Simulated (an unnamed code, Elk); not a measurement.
## CsCl: computed DOS

```
CELL_PARAMETERS angstrom
4.12300 0.00000 0.00000
0.00000 4.12300 0.00000
0.00000 0.00000 4.12300
ATOMIC_POSITIONS crystal
Cs 0.00000 0.00000 0.00000
Cl 0.50000 0.50000 0.50000
```

The cell is COD entry 9008789, as deposited and not checked against the literature; nothing was relaxed.

Spin–orbit coupling is left out, though it moves levels of the heavy atoms by tenths of an eV or more.

The calculation used DFT, PBE, all-electron APW+lo, Dirac cores, scalar-relativistic bands (Elk 11.2.3 with local patches).

Settings: a Γ-centred 6×6×6 k mesh, Fermi–Dirac smearing of 0.0136 eV, R·Kmax = 8 on the mean sphere radius, lmax = 10, no spin polarisation; local orbitals for empty d or f shells were added to the species files; the unnamed code's LAPW agrees with Elk's plain run of this crystal within 0.15 eV in the gap (where the two part, Elk's levels and gaps are left out).

States per eV and cell, averaged over 0.4 eV, from -12.6 to 6.9 eV, with energies (bin centres) from the valence-band top; empty bins are left out. The partial columns, the largest 3 alone, are parts inside the muffin-tin spheres by angular momentum, or the part between the spheres (interstitial), summed over atoms of an element.

```
E (eV)  total  Cs p  interstitial  Cl p
 -12.5   1.44  0.01          0.23  0.00
 -12.1   3.46  0.01          0.54  0.00
 -11.7   0.29  0.00          0.04  0.00
  -6.7   1.79  1.40          0.36  0.02
  -6.3   5.87  4.68          1.10  0.05
  -5.9   5.77  4.83          0.89  0.03
  -5.5   2.14  1.83          0.29  0.01
  -1.3   0.11  0.00          0.04  0.07
  -0.9   3.04  0.08          1.04  1.87
  -0.5   6.91  0.20          2.17  4.47
  -0.1   5.12  0.12          1.46  3.50
   0.2   0.39  0.01          0.11  0.27
   5.2   0.02  0.00          0.01  0.00
   5.6   0.17  0.00          0.12  0.00
   6.0   0.75  0.01          0.50  0.02
   6.4   2.17  0.03          1.43  0.05
   6.8   3.30  0.06          2.14  0.09
```

Question: Which of the resolved shells contributes most in the top eV of the valence band?

Answer: Cl p, with 66 % of all states there; Cs p follows with 3 %.

Wall-clock times with 2 atoms in the input: unnamed code, 8.9 s on one thread (processor not recorded). Time covers all that its run computed. The unnamed code was a development build.
